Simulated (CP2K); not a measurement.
Write the native input for CP2K 2026.2 that does the following.

```
Task                                : single point
Functional                          : r2SCAN
Potentials or basis                 : POTENTIAL_UZH P GTH-SCAN-q5, Al GTH-SCAN-q3; TZVP-MOLOPT-SCAN-GTH basis
Density cutoff                      : 9184 eV
k mesh                              : 8 × 8 × 8
Occupations                         : fermi-dirac, width 0.05 eV
Spin                                : no spin polarisation
SCF solver                          : diagonalisation with k points
Quickstep method                    : GPW
EPS_DEFAULT                         : 1.0E-10
EPS_SCF                             : 1.0E-6
MAX_SCF                             : 100
SCF_GUESS                           : ATOMIC
k points reduced by the point group : yes
Mesh centred on Gamma               : yes
CHOLESKY                            : OFF
EPS_EIGVAL                          : 1.0E-7
MIXING METHOD                       : BROYDEN_MIXING
MIXING ALPHA                        : 0.4
NBUFFER                             : 8
NGRIDS                              : 5
Basis sets                          : P TZVP-MOLOPT-SCAN-GTH-q5, Al TZVP-MOLOPT-SCAN-GTH-q3
Potentials                          : P GTH-SCAN-q5 of POTENTIAL_UZH, Al GTH-SCAN-q3 of POTENTIAL_UZH
ADDED_MOS                           : [10]
REL_CUTOFF (Ry)                     : 60 Ry
MIXING BETA (1/bohr)                : 1.5 1/bohr
CUTOFF of the grids                 : 675 Ry
```

The system is AlP.

```
P Al
1.0
     3.85444    0.00000    0.00000
     1.92722    3.33804    0.00000
     1.92722    1.11268    3.14714
P Al
1 1
Direct
  0.75000 0.75000 0.75000
  0.00000 0.00000 0.00000
```

The input as run:

alp_scf.inp

```
&GLOBAL
  PROJECT alp_scf
  RUN_TYPE ENERGY_FORCE
  PRINT_LEVEL LOW
&END GLOBAL
&FORCE_EVAL
  METHOD QS
  STRESS_TENSOR ANALYTICAL
  &DFT
    BASIS_SET_FILE_NAME BASIS_MOLOPT_UZH
    POTENTIAL_FILE_NAME POTENTIAL_UZH
    &MGRID
      CUTOFF 675
      REL_CUTOFF 60
      NGRIDS 5
    &END MGRID
    &QS
      METHOD GPW
      EPS_DEFAULT 1.0E-10
    &END QS
    &KPOINTS
      SCHEME MONKHORST-PACK 8 8 8
      GAMMA_CENTERED T
      SYMMETRY T
      SYMMETRY_BACKEND SPGLIB
    &END KPOINTS
    &SCF
      SCF_GUESS ATOMIC
      EPS_SCF 1.0E-6
      MAX_SCF 100
      ADDED_MOS 10
      CHOLESKY OFF
      EPS_EIGVAL 1.0E-7
      &DIAGONALIZATION ON
        ALGORITHM STANDARD
      &END DIAGONALIZATION
      &MIXING ON
        METHOD BROYDEN_MIXING
        ALPHA 0.4
        BETA 1.5
        NBUFFER 8
      &END MIXING
      &SMEAR ON
        METHOD FERMI_DIRAC
        ELECTRONIC_TEMPERATURE [K] 580.226
      &END SMEAR
    &END SCF
    &XC
      &XC_FUNCTIONAL
        &MGGA_X_R2SCAN
        &END MGGA_X_R2SCAN
        &MGGA_C_R2SCAN
        &END MGGA_C_R2SCAN
      &END XC_FUNCTIONAL
    &END XC
    &PRINT
      &KPOINTS ON
      &END KPOINTS
      &MULLIKEN ON
      &END MULLIKEN
      &MO ON
        ENERGIES T
        OCCUPATION_NUMBERS T
        &EACH
          QS_SCF 0
        &END EACH
        ADD_LAST NUMERIC
      &END MO
      &E_DENSITY_CUBE ON
        STRIDE 2
      &END E_DENSITY_CUBE
      &V_HARTREE_CUBE ON
        STRIDE 2
      &END V_HARTREE_CUBE
      &ELF_CUBE ON
        STRIDE 2
      &END ELF_CUBE
    &END PRINT
  &END DFT
  &SUBSYS
    &CELL
      ABC 3.8544390642 3.8544390643 3.8544390643
      ALPHA_BETA_GAMMA 60.0000000001 60.0000000007 60.0000000005
      PERIODIC XYZ
    &END CELL
    &COORD
      SCALED
      P   0.7500000000 0.7500000000 0.7500000000
      Al  0.0000000000 0.0000000000 0.0000000000
    &END COORD
    &KIND P
      BASIS_SET TZVP-MOLOPT-SCAN-GTH-q5
      POTENTIAL GTH-SCAN-q5
    &END KIND
    &KIND Al
      BASIS_SET TZVP-MOLOPT-SCAN-GTH-q3
      POTENTIAL GTH-SCAN-q3
    &END KIND
    &PRINT
      &ATOMIC_COORDINATES ON
      &END ATOMIC_COORDINATES
      &CELL ON
      &END CELL
    &END PRINT
  &END SUBSYS
  &PRINT
    &FORCES ON
    &END FORCES
    &STRESS_TENSOR ON
    &END STRESS_TENSOR
  &END PRINT
&END FORCE_EVAL
```

Potentials or basis: POTENTIAL_UZH P GTH-SCAN-q5, Al GTH-SCAN-q3; TZVP-MOLOPT-SCAN-GTH basis.

Launch:

```console
$ OMP_NUM_THREADS=1 cp2k.psmp -i alp_scf.inp -o alp_scf.out
```

Results of the run:

```json
{"Pressure": "0.7 GPa", "Band gap on the k mesh": "2.02 eV, indirect (least direct gap 3.94 eV)", "Mulliken charges": "P -0.70; Al +0.70 e"}
```

Caveat: Mulliken charges move with the basis; the basis of atomic orbitals isn't converged, which shifts pressures, moduli and gaps.

Run time: 46 s on 1 thread of Arm Neoverse V2, on a shared host, peak memory 0.34 GiB.
